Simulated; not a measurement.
# CaSiO3 — electric field gradients

The cell is a computed structure from the Materials Project (it need not be an observed phase), atoms as given.

Space group P2_1/c (No. 14); a = 7.0842, b = 7.3254, c = 15.4346 Å, β = 95.46°.

| site | Wyckoff | site symmetry | x | y | z |
| --- | --- | --- | --- | --- | --- |
| Ca1 | 4e | 1 | 0.0292 | 0.1244 | 0.2526 |
| Ca5 | 4e | 1 | 0.2635 | 0.3785 | 0.1022 |
| Ca9 | 4e | 1 | 0.2605 | 0.8731 | 0.1000 |
| Si13 | 4e | 1 | 0.5569 | 0.1236 | 0.1985 |
| Si17 | 4e | 1 | 0.7691 | 0.4076 | 0.0925 |
| Si21 | 4e | 1 | 0.7693 | 0.8414 | 0.0923 |
| O25 | 4e | 1 | 0.5929 | 0.9446 | 0.1358 |
| O29 | 4e | 1 | 0.5939 | 0.3032 | 0.1358 |
| O33 | 4e | 1 | 0.7270 | 0.6242 | 0.1097 |
| O37 | 4e | 1 | 0.3305 | 0.1250 | 0.2014 |
| O39 | 4e | 1 | 0.7006 | 0.1235 | 0.2855 |
| O41 | 4e | 1 | 0.7628 | 0.3720 | 0.9902 |
| O45 | 4e | 1 | 0.7660 | 0.8775 | 0.9906 |
| O49 | 4e | 1 | 0.9639 | 0.6128 | 0.6519 |
| O53 | 4e | 1 | 0.9649 | 0.1391 | 0.6506 |

One atom of each set is listed.

Method: Kohn–Sham DFT, r2SCAN, plane waves and PAW, scalar-relativistic, 500 eV cutoff, Γ-centred 3×3×2 k-points, Fermi–Dirac smearing 0.02 eV.

Conventions: |V_zz| ≥ |V_yy| ≥ |V_xx|, η = (V_xx − V_yy)/V_zz, C_Q = eQV_zz/h.

Ca-43: I = 7/2, Q = -40.80 mb; ¹⁷O: I = 5/2, Q = -25.58 mb. Nuclear quadrupole moments: year-2017 set (Pyykkö).

```
site  atoms                                                first shell  V_zz (10²¹ V/m²)     η  C_Q (MHz)
 Ca1      4                                         7 O at 2.35–2.61 Å              1.35  0.53      -1.33
 Ca5      4                                         6 O at 2.31–2.49 Å             -2.29  0.37       2.25
 Ca9      4                                         6 O at 2.27–2.54 Å             -2.38  0.44       2.35
Si13      4                                         4 O at 1.61–1.67 Å             -4.54  0.56          –
Si17      4                                         4 O at 1.60–1.65 Å             -3.63  0.42          –
Si21      4                                         4 O at 1.59–1.66 Å             -4.05  0.43          –
 O25      4            2 Si at 1.66 Å, angle 139°; also 1 Ca at 2.42 Å              8.04  0.51      -4.97
 O29      4       2 Si at 1.65–1.67 Å, angle 140°; also 1 Ca at 2.41 Å              8.06  0.50      -4.98
 O33      4  2 Si at 1.64–1.65 Å, angle 150°; also 2 Ca at 2.61–3.28 Å              8.37  0.08      -5.18
 O37      4                   1 Si at 1.61 Å; also 3 Ca at 2.35–2.44 Å              4.92  0.42      -3.04
 O39      4                   1 Si at 1.61 Å; also 3 Ca at 2.43–2.54 Å              4.71  0.05      -2.91
 O41      4                        1 Si at 1.60 Å, 2 Ca at 2.27–2.31 Å              4.13  0.09      -2.56
 O45      4                        1 Si at 1.59 Å, 2 Ca at 2.30–2.36 Å              3.96  0.23      -2.45
 O49      4                   1 Si at 1.62 Å; also 3 Ca at 2.32–2.42 Å              4.22  0.16      -2.61
 O53      4                   1 Si at 1.62 Å; also 3 Ca at 2.31–2.44 Å              4.22  0.13      -2.61
```

At O37, O39, O49 and O53 V_zz points along its bond to Si (within 8°) in each case. At O25, O29 and O33 V_zz runs parallel to the line that joins its two neighbours (within 4°) in each case. At O41 and O45 V_zz points along its shortest bond, to Si (within 6°) in each case.

Si has no stable isotope with a ground-state quadrupole moment in the table, so no C_Q is given.

The run took 8.4 min of wall time (8.4 min of CPU time) and 2.8 GiB at its peak, on 1 thread of Arm Neoverse V1 (aarch64; 8 cores open to the job, memory cap 3.0 GiB, no GPU), a shared host with a load of 0.6 a core.
